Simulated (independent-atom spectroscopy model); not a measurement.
Simulated without chemical shifts from Dirac-Slater cross sections, dipole angular factors and TPP-2M paths; analyser transmission is flat. The TPP-2M gap parameter is set to 0, which shortens the paths if the solid is an insulator. Listed are full shells bound by more than 14 eV, with kinetic energy above 150 eV and area above 1 % of the strongest (a doublet is listed only if both partners pass the cuts on binding and kinetic energy, and then whole if its stronger partner passes 1 %); Auger lines and the 2s levels of N, O and F are left out, and shallow levels are bands in real solids. Conditions: photon energy 1486.7 eV, 60° between source and analyser; density 16.424 g/cm³.

Q: Every element of the compound shows at least one peak. Which elements are present, and in what ratio?

```tsv
binding energy (eV)	relative intensity
37.2	2.5
57.2	11.2
66.3	1.4
74.2	4.7
83.9	92.3
87.6	72.5
107.2	4.8
335.1	100.0
353.2	67.3
512.1	11.8
519.8	6.0
546.3	44.2
626.7	6.5
642.7	14.8
762.1	12.4
```

In this model the signal per atom, relative to the largest, is 0.471 for the peak at 512.1, 1.00 for the peak at 335.1.

A: VAu₄. Assignments: 37.2 V 3p, 57.2 Au 5p3/2, 66.3 V 3s, 74.2 Au 5p1/2, 83.9 Au 4f7/2, 87.6 Au 4f5/2, 107.2 Au 5s, 335.1 Au 4d5/2, 353.2 Au 4d3/2, 512.1 V 2p3/2, 519.8 V 2p1/2, 546.3 Au 4p3/2, 626.7 V 2s, 642.7 Au 4p1/2, 762.1 Au 4s. Intensity over signal per atom gives V 11.8/0.471 ≈ 25, Au 100.0/1.00 ≈ 100, in the ratio 1 : 4.
